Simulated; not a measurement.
## Band structure of Al

```xyz
1
Lattice="0.0000 2.0195 2.0195 2.0195 0.0000 2.0195 2.0195 2.0195 0.0000" Properties=species:S:1:pos:R:3 pbc="T T T"
Al    0.0000    0.0000    0.0000
```

Structure from Materials Project entry mp-134 (possibly hypothetical), not relaxed further.

These are results of an electronic-structure code, DFT, r2SCAN, all-electron LAPW, scalar-relativistic, not measurements.

The runs use a Γ-centred 15×15×15 k mesh, Fermi–Dirac smearing of 0.03 eV, basis error target 0.25 meV/atom, no spin polarisation.

Points in fractions of the reciprocal vectors of this cell: Γ (0, 0, 0), X (0.5, 0, 0.5), U (0.625, 0.25, 0.625), K (0.375, 0.375, 0.75), L (0.5, 0.5, 0.5), W (0.5, 0.25, 0.75). The path joins them by straight lines in the order Γ–X–U–K–Γ–L–W–X; legs that retrace an earlier one aren't tabulated. Energies are in eV from the Fermi level.

Q: Metal or insulator at this level of theory?

A: No gap opens: metallic or semimetallic.

Q: Tabulate bands 3 to 8, counted from the lowest band of the run, along the path.

A: 
| k (1/Å) | point | band 3 | band 4 | band 5 | band 6 | band 7 | band 8 |
| --- | --- | --- | --- | --- | --- | --- | --- |
| 0.00 | Γ | -66.93 | -66.93 | -12.02 | 13.24 | 13.24 | 13.24 |
| 0.22 |  | -66.93 | -66.93 | -11.83 | 11.81 | 11.81 | 12.01 |
| 0.44 |  | -66.93 | -66.93 | -11.24 | 10.03 | 10.03 | 10.11 |
| 0.67 |  | -66.93 | -66.93 | -10.26 | 8.43 | 8.54 | 8.54 |
| 0.89 |  | -66.93 | -66.93 | -8.90 | 6.82 | 7.09 | 7.36 |
| 1.11 |  | -66.93 | -66.93 | -7.18 | 3.41 | 6.12 | 6.53 |
| 1.33 |  | -66.93 | -66.93 | -5.13 | 0.34 | 5.54 | 6.02 |
| 1.56 | X | -66.93 | -66.93 | -3.33 | -1.80 | 5.34 | 5.85 |
| 1.63 |  | -66.93 | -66.93 | -3.31 | -1.78 | 4.62 | 5.88 |
| 1.71 |  | -66.94 | -66.93 | -3.24 | -1.71 | 3.62 | 5.94 |
| 1.79 |  | -66.94 | -66.93 | -3.13 | -1.60 | 2.58 | 6.04 |
| 1.87 |  | -66.94 | -66.93 | -2.97 | -1.45 | 1.55 | 6.19 |
| 1.95 |  | -66.94 | -66.93 | -2.77 | -1.27 | 0.56 | 6.38 |
| 2.03 |  | -66.94 | -66.93 | -2.52 | -1.19 | -0.26 | 6.62 |
| 2.11 | U | -66.94 | -66.93 | -2.22 | -1.69 | -0.42 | 6.89 |
| 2.24 |  | -66.94 | -66.93 | -2.30 | -1.96 | -0.04 | 5.94 |
| 2.38 |  | -66.94 | -66.93 | -2.52 | -2.11 | 0.76 | 4.54 |
| 2.51 |  | -66.94 | -66.93 | -2.64 | -2.20 | 1.72 | 3.30 |
| 2.65 |  | -66.94 | -66.93 | -2.64 | -2.20 | 1.72 | 3.30 |
| 2.79 |  | -66.94 | -66.93 | -2.52 | -2.11 | 0.76 | 4.54 |
| 2.92 |  | -66.94 | -66.93 | -2.30 | -1.96 | -0.04 | 5.94 |
| 3.06 | K | -66.94 | -66.93 | -2.22 | -1.69 | -0.42 | 6.89 |
| 3.29 |  | -66.94 | -66.93 | -4.27 | -1.07 | 0.66 | 7.97 |
| 3.53 |  | -66.94 | -66.93 | -6.59 | 0.50 | 2.25 | 9.44 |
| 3.77 |  | -66.93 | -66.93 | -8.52 | 2.48 | 4.21 | 11.28 |
| 4.00 |  | -66.93 | -66.93 | -10.04 | 4.87 | 6.48 | 13.48 |
| 4.24 |  | -66.93 | -66.93 | -11.14 | 7.66 | 8.97 | 14.10 |
| 4.47 |  | -66.93 | -66.93 | -11.80 | 10.76 | 11.50 | 13.46 |
| 4.71 | Γ | -66.93 | -66.93 | -12.02 | 13.24 | 13.24 | 13.24 |
| 4.90 |  | -66.93 | -66.93 | -11.88 | 11.02 | 12.81 | 12.81 |
| 5.09 |  | -66.93 | -66.93 | -11.43 | 7.95 | 12.16 | 12.16 |
| 5.29 |  | -66.93 | -66.93 | -10.70 | 4.95 | 11.68 | 11.68 |
| 5.48 |  | -66.93 | -66.93 | -9.68 | 2.14 | 11.42 | 11.42 |
| 5.67 |  | -66.93 | -66.93 | -8.37 | -0.46 | 11.39 | 11.39 |
| 5.86 |  | -66.93 | -66.93 | -6.80 | -2.81 | 11.61 | 11.61 |
| 6.06 | L | -66.93 | -66.93 | -5.18 | -4.70 | 11.99 | 11.99 |
| 6.21 |  | -66.93 | -66.93 | -5.09 | -4.60 | 10.25 | 10.47 |
| 6.37 |  | -66.93 | -66.93 | -4.81 | -4.32 | 8.12 | 8.60 |
| 6.53 |  | -66.93 | -66.93 | -4.35 | -3.85 | 6.05 | 6.73 |
| 6.68 |  | -66.94 | -66.93 | -3.71 | -3.21 | 4.14 | 4.96 |
| 6.84 |  | -66.94 | -66.93 | -2.89 | -2.43 | 2.40 | 3.35 |
| 7.00 |  | -66.94 | -66.93 | -1.91 | -1.59 | 0.87 | 2.02 |
| 7.16 | W | -66.94 | -66.93 | -1.11 | -1.11 | -0.12 | 1.37 |
| 7.27 |  | -66.94 | -66.93 | -1.70 | -0.43 | -0.33 | 1.66 |
| 7.38 |  | -66.94 | -66.93 | -2.20 | -0.71 | 0.34 | 2.29 |
| 7.49 |  | -66.94 | -66.93 | -2.61 | -1.09 | 1.21 | 3.07 |
| 7.60 |  | -66.94 | -66.93 | -2.93 | -1.39 | 2.16 | 3.92 |
| 7.71 |  | -66.94 | -66.93 | -3.15 | -1.62 | 3.21 | 4.78 |
| 7.82 |  | -66.93 | -66.93 | -3.29 | -1.76 | 4.34 | 5.52 |
| 7.93 | X | -66.93 | -66.93 | -3.33 | -1.80 | 5.34 | 5.85 |

Cost: the run behind this needed 15 s of wall time on one thread (processor not recorded). Command: `dft run input.yaml --threads 1 --pin off --max-ram 2048MiB --backend cpu --events-out ev --progress --plain --runs-dir out`. The program was a development build.
